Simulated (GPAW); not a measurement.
# MoW (Cmmm) in GPAW: single point with PBE

Aim: the single point of MoW with PBE.

Program: GPAW 26.7.0. These are calculated values, not measurements. Logs are shortened: lines on timing, memory, paths and dates and some standing lists are left out, and cuts for length are marked. The log counts tension as positive stress, the text compression.

## Step 1: The crystal as given

It takes space group Cmmm (No. 65, orthorhombic). The conventional cell has a = 3.159 Å, b = 4.469 Å, c = 4.487 Å, α = 90.00°, β = 90.00°, γ = 90.00°. W (site symmetry mmm) has 4 W at 2.74 Å and 4 Mo at 2.74 Å as nearest neighbours. Around Mo (site symmetry mmm) lie 4 Mo at 2.74 Å and 4 W at 2.74 Å.

The cell comes from a database or a generator and needn't be the stable form of this composition.

## Step 2: Single point, PBE

Contents of run.py:

```python
from ase.dft.bandgap import bandgap
from ase.io import read, write
from ase.units import GPa
from gpaw import GPAW, PW

atoms = read('POSCAR')

calc = GPAW(mode=PW(450),
            xc='PBE',
            kpts={'size': (8, 8, 5), 'gamma': True},
            occupations={'name': 'fermi-dirac', 'width': 0.05},
            nbands=27,
            maxiter=120,
            txt='gpaw.txt')
atoms.calc = calc
energy = atoms.get_potential_energy()
forces = atoms.get_forces()
stress = atoms.get_stress()
calc.write('gs.gpw')
write('result.traj', atoms)
print(f'Energy: {energy:.6f} eV')
print('Forces (eV/A):')
print(forces.round(4))
print('Stress (GPa):', (stress / GPa).round(3))
print('Fermi level:', round(calc.get_fermi_level(), 4), 'eV')
print(f'Gap: {bandgap(calc)[0]:.4f} eV, direct: {bandgap(calc, direct=True)[0]:.4f} eV')
```

Contents of POSCAR:

```
MoW
1.0
    1.5792827000     -2.2342993900      0.0000000000
    1.5792827000      2.2342993900      0.0000000000
    0.0000000000      0.0000000000      4.4865940400
W Mo
1 1
Direct
    0.5000000000      0.5000000000      0.5000000000
    0.0000000000      0.0000000000      0.0000000000
```

Potentials or basis: GPAW PAW data sets (gpaw-data 1.2.1), pw.

Launch:

```console
$ OMP_NUM_THREADS=1 python run.py
```

gpaw.txt:

```text
__  _  _
 | _ |_)|_||  |
 |__||  | ||/\| - 26.7.0

Input parameters:
  mode=PW(ecut=450.00000000000006),
  kpts=MonkhorstPack(size=(8, 8, 5), gamma=True),
  maxiter=120,
  nbands=27,
  occupations=Occupations(name='fermi-dirac', width=0.05),
  xc=XC(name='PBE')

Diagonalizing LCAO Hamiltonian
Converting LCAO to pw mode

           W

       Mo

Atoms  # Å, Bohr magnetons
|   | symbol |        x |        y |        z |    initial magnetic moments |
|---|--------|----------|----------|----------|-----------------------------|
| 0 |      W | 1.579283 | 0.000000 | 2.243297 | ( 0.0000,  0.0000,  0.0000) |
| 1 |     Mo | 0.000000 | 0.000000 | 0.000000 | ( 0.0000,  0.0000,  0.0000) |

Unit cell  # Å
| periodic |        x |         y |        z |  lengths |     angles |
|----------|----------|-----------|----------|----------|------------|
|      yes | 1.579283 | -2.234299 | 0.000000 | 2.736097 |  90.000000 |
|      yes | 1.579283 |  2.234299 | 0.000000 | 2.736097 |  90.000000 |
|      yes | 0.000000 |  0.000000 | 4.486594 | 4.486594 | 109.491928 |

Number of symmetries: 8
Symmetry operations  # r_c * U_cc + t_c -> r_c
|   | kind |            matrix            |
|---|------|------------------------------|
| 0 |  E   |  1, 0, 0,  0, 1, 0,  0, 0, 1 |
| 1 |  σ   |  1, 0, 0,  0, 1, 0,  0, 0,-1 |
| 2 |  σ   |  0, 1, 0,  1, 0, 0,  0, 0, 1 |
| 3 |  C2  |  0, 1, 0,  1, 0, 0,  0, 0,-1 |
| 4 |  σ   |  0,-1, 0, -1, 0, 0,  0, 0, 1 |
| 5 |  C2  |  0,-1, 0, -1, 0, 0,  0, 0,-1 |
| 6 |  C2  | -1, 0, 0,  0,-1, 0,  0, 0, 1 |
| 7 |  i   | -1, 0, 0,  0,-1, 0,  0, 0,-1 |

BZ-sampling:
  Number of BZ points: 320
  Number of IBZ points: 63

  Monkhorst-Pack size: [8, 8, 5]
  Monkhorst-Pack shift: [0.0625, 0.0625, 0.0]

K-points  # in reciprocal-cell coordinates
|     |                                coordinates |     weight |
|-----|--------------------------------------------|------------|
|   0 | (  0.00000000,   0.00000000,   0.00000000) | 0.00312500 |
|   1 | (  0.00000000,   0.00000000,   0.20000000) | 0.00625000 |
|   2 | (  0.00000000,   0.00000000,   0.40000000) | 0.00625000 |
|   3 | (  0.12500000,  -0.12500000,   0.00000000) | 0.00625000 |
|   4 | (  0.12500000,  -0.12500000,   0.20000000) | 0.01250000 |
|   5 | (  0.12500000,  -0.12500000,   0.40000000) | 0.01250000 |
|   6 | (  0.12500000,   0.00000000,   0.00000000) | 0.01250000 |
|   7 | (  0.12500000,   0.00000000,   0.20000000) | 0.02500000 |
|   8 | (  0.12500000,   0.00000000,   0.40000000) | 0.02500000 |
|   9 | (  0.12500000,   0.12500000,   0.00000000) | 0.00625000 |
| ... |                                            |            |
|  62 | (  0.50000000,   0.50000000,   0.40000000) | 0.00625000 |

Plane wave coefficients: 710
Cutoff: 450.00000000000006 eV

Spin-components: 1 (collinear spins)
Bands:           27
Projectors:      12
Spin-degeneracy: 2
Datatype:        complex128

Parallelization:
  kpt:    1
  domain: 1
  band:   1

Density:
  Valence electrons: 28.0
  Components: 1
  Grid points: [14 14 24]
  Charge: 0.0  # |e|

Potential:
  Grid points: [14 14 24]

species:
  W:
    name:    Tungsten
    Z:       74.0
    valence: 14
    core:    60
    charge:  0.0  # [|e|]
    compensation charges:
      type: gauss
      rc: 0.40  # [Å]
      lmax: 2
    cutoffs:
      filter: 2.36  # [Å]
      core: 3.02  # [Å]
    projectors
    | kind |    occ | energy [eV] | rcut [Å] |
    |------|--------|-------------|----------|
    |   5s |  2.000 |     -78.830 |    1.344 |
    |   6s |  2.000 |      -5.697 |    1.344 |
    |   5p |  6.000 |     -43.233 |    1.355 |
    |   6p |  0.000 |      -1.367 |    1.355 |
    |   5d |  4.000 |      -4.494 |    1.228 |
    |    d |        |      22.717 |    1.228 |

    Using partial waves for W as LCAO basis

  Mo:
    name:    Molybdenum
    Z:       42.0
    valence: 14
    core:    28
    charge:  0.0  # [|e|]
    compensation charges:
      type: gauss
      rc: 0.38  # [Å]
      lmax: 2
    cutoffs:
      filter: 2.16  # [Å]
      core: 1.42  # [Å]
    projectors
    | kind |    occ | energy [eV] | rcut [Å] |
    |------|--------|-------------|----------|
    |   4s |  2.000 |     -64.307 |    1.238 |
    |   5s |  1.000 |      -4.084 |    1.238 |
    |   4p |  6.000 |     -38.491 |    1.296 |
    |   5p |  0.000 |      -1.044 |    1.296 |
    |   4d |  5.000 |      -3.754 |    1.296 |
    |    d |        |      23.458 |    1.296 |

    Using partial waves for Mo as LCAO basis

Reference energy: -548905.744287  # eV

eigensolver:
  PPCG
  Converge bands: occupied
  niter=2

density mixing:
  MSR1-Mixer
  Pratt-step length: 0.05
  Maximum mixing coefficient: 0.75
  Old densities: 10
  SVD Regularization: 0.005
  Good broyden scale: 1.0
  Trust region scale: 1.0
  Backstep threshold: 4.0
  History deletion threshold: 6.0
  Fourier metric: weight=20.0, sigma=0.015

occupation numbers:
  Fermi-Dirac:
    width: 0.0500  # eV

poisson solver:
  ecut: 3600.0000000000005  # eV

xc functional:
  name: PBE with 2 nearest neighbor stencil

convergence criteria:
- Maximum [total energy] change in last 3 cyles: 0.0005 eV / valence electron
- Maximum integral of absolute [dens]ity change: 0.0001 electrons / valence electron
- Maximum integral of absolute [eigenst]ate change: 4e-08 eV^2 / valence electron
maximum number of iterations: 120

SCF iterations
|iter     | |      energy | eigst |  dens |
|---------|-|-------------|-------|-------|
|iter:   1| |  -24.457721 | +0.16 |       |
|iter:   2| |  -23.913827 | -2.34 | -1.05 |
|iter:   3| |  -22.998248 | -1.80 | -1.11 |
|iter:   4| |  -22.829318 | -2.09 | -1.43 |
|iter:   5| |  -22.832356 | -3.90 | -2.03 |
|iter:   6| |  -22.833449c| -4.20 | -2.29 |
|iter:   7| |  -22.833282c| -5.34 | -3.00 |
|iter:   8| |  -22.833283c| -7.00 | -3.82 |
|iter:   9| |  -22.833284c| -7.88c| -4.34c|

Converged in 9 steps
Energy contributions relative to reference atoms: (reference = -548905.744287)

Energy contributions:
  Kinetic:          -5.839441
  Coulomb:          -1.528522
  Zero:             -0.255334
  External:          0.000000
  Xc:              -15.206221
  Entropy:          -0.007533
  Spinorbit:         0.000000
  ----------------------------
  Free energy:     -22.837050
  Extrapolated:    -22.833284

dipole moment: (-11.821333, -0.000000, -16.791649)  # |e|*Ang

Fermi level: 13.891
Eigenvalues  # (at kpt = [0.000, 0.000, 0.000])
| band index |      eig [eV] | occ [0-2] |
|------------|---------------|-----------|
|          0 |       -59.937 |     2.000 |
|        ... |               |           |
|          6 |       -20.898 |     2.000 |
|          7 |       -20.709 |     2.000 |
|          8 |         5.437 |     2.000 |
|          9 |         8.428 |     2.000 |
|         10 |        10.572 |     2.000 |
|         11 |        12.673 |     2.000 |
[... 8 lines left out ...]
|         20 |        25.223 |     0.000 |
|         21 |        25.890 |     0.000 |
|        ... |               |           |
|         26 |        36.722 |     0.000 |

No gap
No difference between direct/indirect transitions

Forces  # eV/Ang
|        x |       y |       z |
|----------|---------|---------|
| -0.00000 | 0.00000 | 0.00000 |  # W    0
|  0.00000 | 0.00000 | 0.00000 |  # Mo   1

Stress tensor  # eV/Ang^3
|         x |         y |         z |
|-----------|-----------|-----------|
| -0.013437 |  0.000000 |  0.000000 |
|  0.000000 | -0.022662 |  0.000000 |
|  0.000000 |  0.000000 | -0.002351 |

# Writing to gs.gpw (mode='')
```

stdout:

```text
Energy: -22.833284 eV
Forces (eV/A):
[[-0.  0.  0.]
 [ 0.  0.  0.]]
Stress (GPa): [-2.153 -3.631 -0.377  0.     0.     0.   ]
Fermi level: 13.8912 eV
Gap: 0.0000 eV, direct: 0.0000 eV
```

It took 23 s on 1 thread of Arm Neoverse V1, shared host; peak memory 0.16 GiB.

Results:

```yaml
Free_energy: -22.8371 eV
Pressure: 2.1 GPa
Band_gap_on_the_k_mesh: none (metal or under the smearing width)
```

Caveat: the cutoff is short for stress and forces, so pressures can be off by a GPa or more. The run has no spin-orbit coupling, so splittings on W are missing.
